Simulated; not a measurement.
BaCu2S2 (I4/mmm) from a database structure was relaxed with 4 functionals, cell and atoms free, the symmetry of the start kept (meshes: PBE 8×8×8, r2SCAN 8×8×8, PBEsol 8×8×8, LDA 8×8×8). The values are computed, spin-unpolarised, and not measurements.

The r2SCAN result:
```cif
data_structure
_symmetry_space_group_name_H-M 'I4/mmm'
_symmetry_Int_Tables_number 139
_cell_length_a 3.8882
_cell_length_b 3.8882
_cell_length_c 12.6410
_cell_angle_alpha 90.000
_cell_angle_beta 90.000
_cell_angle_gamma 90.000
_cell_volume 191.11
loop_
_atom_site_label
_atom_site_type_symbol
_atom_site_symmetry_multiplicity
_atom_site_Wyckoff_symbol
_atom_site_fract_x
_atom_site_fract_y
_atom_site_fract_z
_atom_site_occupancy
Ba1 Ba 2 a 0.00000 0.00000 0.00000 1
Cu1 Cu 4 d 0.00000 0.50000 0.25000 1
S1 S 4 e 0.50000 0.50000 0.14016 1
```

The symmetry is I4/mmm (No. 139, tetragonal); a = 3.888 Å, c = 12.641 Å in the conventional setting, 19.11 Å³ an atom. Around Ba lie 8 S at 3.27 Å; around Cu lie 4 S at 2.39 Å; around S lie 4 Cu at 2.39 Å and 4 Ba at 3.27 Å.

Problem. Order the functionals by the relaxed volume, smallest first.
A. LDA
B. r2SCAN
C. PBEsol
D. PBE

Solution. A (17.69 Å³/atom), C (18.26 Å³/atom), B (19.11 Å³/atom), D (19.36 Å³/atom).

Problem. How does the cell change with LDA?

Solution. a = 3.795 Å, c = 12.289 Å; the volume differs by -7.4 % from r2SCAN's. Ba is surrounded by 8 S at 3.18 Å; Cu is surrounded by 4 S at 2.34 Å; S is surrounded by 4 Cu at 2.34 Å and 4 Ba at 3.18 Å.

Problem. What lattice does PBEsol give?

Solution. a = 3.837 Å, c = 12.401 Å; the volume differs by -4.4 % from r2SCAN's. Ba is surrounded by 8 S at 3.21 Å; Cu is surrounded by 4 S at 2.36 Å; S is surrounded by 4 Cu at 2.36 Å and 4 Ba at 3.21 Å.

Problem. Held at the r2SCAN cell, what mean stress do LDA and PBE find, and does its sign point to their own minimum?

Solution. Yes. LDA -5.87 GPa, and its relaxed volume is -7.4 % from r2SCAN's; PBE +1.14 GPa, and its relaxed volume is +1.3 % from r2SCAN's. Compression counts positive, so a positive stress asks for a larger cell.

Wall times with 5 atoms in the input: LDA single point, 8.3 s; PBE band structure, 9.6 s; PBE relaxation, 20 s; PBEsol relaxation, 21 s; LDA relaxation, 21 s; r2SCAN relaxation, 41 s. They ran on 4 threads of Arm Neoverse V1. Launch command: `dft run input.yaml --threads 4 --pin off --max-ram 5529MiB --backend cpu --events-out ev --progress --plain --runs-dir out`. The times give a sense of scale, and aren't a controlled comparison. The hosts were shared, so the times are rough. The program was a development build.
